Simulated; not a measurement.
Energy ranking of SnP3 structures

Level of theory: DFT PBE, scalar-relativistic, plane waves, PAW. Settings: cutoff 420 eV, Γ-centred meshes spaced at most about 0.3 Å⁻¹, and about 0.25 Å⁻¹ or finer for metals (2π included), Gaussian smearing. No spin polarisation.

The zero of energy is the elements' standard structures at the same level; no fitted shifts are applied. The references include grey tin and black phosphorus.

Temperature and zero-point effects are left out. Only the structures computed here compete, so a lower one can exist. In I4/mmm, P-6, P-6m2, P4/mmm, Pm-3m at 18.2 Å³/atom and others an odd number of electrons in the primitive cell allows no gap without spin; a larger cell or a magnetic state could open one. The reference form of P is held partly by dispersion forces, which this level lacks.

Invented guesses and database cells were relaxed alike, and ends that match in structure were merged. ΔE counts from the first row. Coordination counts P atoms around Sn (those within 1.25 times the shortest such distance or 1.15 times the sum of covalent radii, 1.27 where that leaves under three; a plus sign parts nearer from farther groups; the shortest distance is added where it exceeds 1.18 times the sum of covalent radii). The ends were matched against large subsets of the Crystallography Open Database and the Materials Project, so a missing match doesn't prove that a structure is unreported.

```
#                              reached from           type and space group  atoms  Å³/atom      coordination  ΔE (meV/atom)  gap on mesh (eV)  in databases                                                checks
1                a cell as deposited in COD                 R-3m (No. 166)      8     21.6            Sn 3+3              0              0.00           COD  no imaginary mode at Γ (other wave vectors untested)
2                               random cell               I4/mmm (No. 139)      4     18.6              Sn 6            238              0.00      no match                                                     -
3  LaBr3 type (P6_3/m), changed on relaxing             P6_3/mmc (No. 194)      8     19.1              Sn 6            329              0.00      no match                                                     -
4          random cell with space group P-6                  P-6 (No. 174)      4     27.9   Sn 3 from 3.0 Å            404              0.00      no match                                                     -
5                               random cell                P-6m2 (No. 187)      4     22.4  Sn 12 from 3.3 Å            416              0.00      no match                                                     -
6                               random cell               P4/mmm (No. 123)      4     19.2              Sn 4            661              0.00      no match                                                     -
7                 Cu3Au (L1_2) type (Pm-3m)  Cu3Au (L1_2), Pm-3m (No. 221)      4     18.2  Sn 12 from 3.0 Å            739              0.00      no match                                                     -
8                          A15 type (Pm-3n)           A15, Pm-3n (No. 223)      8     18.2  Sn 12 from 2.9 Å            782              0.00      no match                                                     -
9                         ReO3 type (Pm-3m)          ReO3, Pm-3m (No. 221)      4     34.1              Sn 6           1565              0.00      no match                                                     -
```

The lowest: Space group R-3m (No. 166), trigonal, a = 7.443 Å, c = 10.829 Å. Sn has 3 P at 2.71 Å and 3 P at 2.97 Å; P has 2 P at 2.24 Å, 1 Sn at 2.71 Å and 1 Sn at 2.97 Å. Its energy over the elements is −0.04 eV/atom. It is a structure that the Crystallography Open Database (COD) lists.

```
Sn P
1.0
     3.72155    2.14864    3.60956
    -3.72155    2.14864    3.60956
     0.00000   -4.29728    3.60956
Sn P
2 6
Direct
  0.25365 0.25365 0.25365
  0.74635 0.74635 0.74635
  0.79834 0.25778 0.79834
  0.79834 0.79834 0.25778
  0.25778 0.79834 0.79834
  0.20166 0.74221 0.20166
  0.74221 0.20166 0.20166
  0.20166 0.20166 0.74221
```

The second: Space group I4/mmm (No. 139), tetragonal, a = 3.779 Å, c = 10.425 Å. Around Sn lie 6 P at 2.67–2.69 Å; around P on a site of symmetry 4mm lie 1 P at 2.52 Å, 4 P at 2.68 Å and 1 Sn at 2.69 Å; around P on a site of symmetry 4/mmm lie 2 P at 2.52 Å and 4 Sn at 2.67 Å. Counting P atoms around Sn, the first has Sn 3+3 and the second has Sn 6. The first holds P–P units of three or more atoms (shortest 2.24 Å); in the second the shortest P–P distance is 2.52 Å, near bonding range too. Cells relaxed within their symmetry can be saddle points.

```
Sn P
1.0
    -1.88968    1.88968    5.21238
     1.88968   -1.88968    5.21238
     1.88968    1.88968   -5.21238
Sn P
1 3
Cartesian
  0.0000 0.0000 0.0000
  0.0000 0.0000 7.7319
  0.0000 0.0000 2.6929
  0.0000 0.0000 5.2124
```

Some types were kept out of the candidates beforehand, so the set may lack a known form.
